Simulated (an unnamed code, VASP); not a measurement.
## One calculation of MgSn, two programs

```
CELL_PARAMETERS angstrom
0.00000 3.05557 3.05557
3.05557 0.00000 3.05557
3.05557 3.05557 0.00000
ATOMIC_POSITIONS crystal
Sn 0.50000 0.50000 0.50000
Mg 0.00000 0.00000 0.00000
```

Change from the starting cell: volume scaled by 1.06.

Alike in both runs: task single point; functional PBE; k mesh 8 × 8 × 8; occupations fermi-dirac, width 0.05 eV; no spin polarisation.

|  | VASP | unnamed code |
| --- | --- | --- |
| version | VASP 6.6.1 | unnamed code |
| potentials or method | VASP PAW PBE potentials, release 64 (Sn_d, Mg) | unnamed-code PAW |
| plane-wave cutoff (eV) | 520 | 420 |
| valence electrons in the cell | 16 | 24 |

VASP gave:

| Item | Value |
| --- | --- |
| gap on the k mesh at the Fermi level (eV) | none |
| pressure (GPa) | -2.1 |

Task: Which values does the unnamed code return?

Result: gap on the k mesh at the Fermi level (eV): none; pressure (GPa): -2.0.

A gap of «none» marks a metal or a gap that the smearing closes. The two sets of potentials don't hold the same shells in valence.

Cost of the runs:

|  | VASP | unnamed code |
| --- | --- | --- |
| wall time | not given | 0.7 s |
| run on | 1 core | 2 threads |
| processor | AMD EPYC 9R45 (Zen 5) | Arm Neoverse V2 |
| launch command | `mpirun -np 1 vasp_std > vasp.out` | `dft run input.yaml --threads 2 --pin off --max-ram 5120MiB --backend cpu --events-out ev --progress --plain --runs-dir out` |

Each run was timed once on a host shared with other jobs, which can slow it. A time includes anything else that the run computed. The unnamed code was a development build. These times show the scale of the cost.
